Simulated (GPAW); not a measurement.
Runs of GPAW 26.7.0 on TiPd. Symmetry: P4/mmm, No. 123, tetragonal system. Conventional cell: a = 2.815 Å, b = 2.815 Å, c = 3.866 Å, α = 90.00°, β = 90.00°, γ = 90.00°. Around Pd (site symmetry 4/mmm) lie 8 Ti at 2.77 Å and 4 Pd at 2.81 Å. Ti (site symmetry 4/mmm) has 8 Pd at 2.77 Å and 4 Ti at 2.81 Å as nearest neighbours. The cell comes from a database or a generator and needn't be the stable form of this composition.

| task | level | potentials or basis | cell | k mesh | band path | band points | eigensolver | optimizer | fmax | gap on the mesh (eV) | pressure (GPa) | V0 of scaled cells (Å³/atom) | B0 (GPa) |
| --- | --- | --- | --- | --- | --- | --- | --- | --- | --- | --- | --- | --- | --- |
| equation of state | LDA | the program's PAW data sets (release 1.2.1) made for this functional, pw | as given | 8 × 8 × 6 | - | - | - | - | - | - | - | (a) | 190 |
| band structure | LDA | the program's PAW data sets (release 1.2.1) made for this functional, pw | as given | 8 × 8 × 6 | GXMGZRAZ,XR,MA | 100 | - | - | - | - | (b) | - | - |
| relaxation of cell and atoms | BLYP | PAW data sets generated in the run's folder for this functional, pw | relaxed | 9 × 9 × 7 | - | - | davidson | BFGS | 0.02 eV/Å | none | -0.1 | - | - |
| band structure | PBEsol | PAW data sets generated in the run's folder for this functional, pw | as given | 8 × 8 × 6 | GXMGZRAZ,XR,MA | 100 | - | - | - | - | -3.8 | - | - |
| equation of state | PBEsol | PAW data sets generated in the run's folder for this functional, pw | as given | 9 × 9 × 7 | - | - | - | - | - | - | - | 15.00 | 175 |
| single point | PBEsol | PAW data sets generated in the run's folder for this functional, pw | as given | 9 × 9 × 7 | - | - | - | - | - | none | -3.9 | - | - |

Alike in all rows: no spin polarisation; cutoff (eV) 600; smearing fermi-dirac 0.05 eV.

Problem. Fill in the values left out.

Solution. (a) 14.56; (b) -9.1.

Caveats: the cell was scaled at fixed shape and fractional positions, which overstates the stiffness of a crystal with free parameters, most of all of layers and chains (some runs); the real-space grid changes only in steps as the cell moves (some runs).

A k mesh can miss the band edges, and the runs leave out spin-orbit coupling on Pd.

A gap of «none» marks a metal or a gap under the smearing width.

Not every run made on this cell is shown here.

Wall time of the runs with 2 atoms in the input: PBEsol single point, 39 s; LDA band structure, 60 s; PBEsol band structure, 67 s; BLYP cell relaxation, 4 min; LDA equation of state, 4.4 min; PBEsol equation of state, 4.7 min. They ran on one thread of Arm Neoverse V1 or Arm Neoverse V2. This isn't a like-for-like benchmark. The hosts were shared with other jobs, which can slow a run.
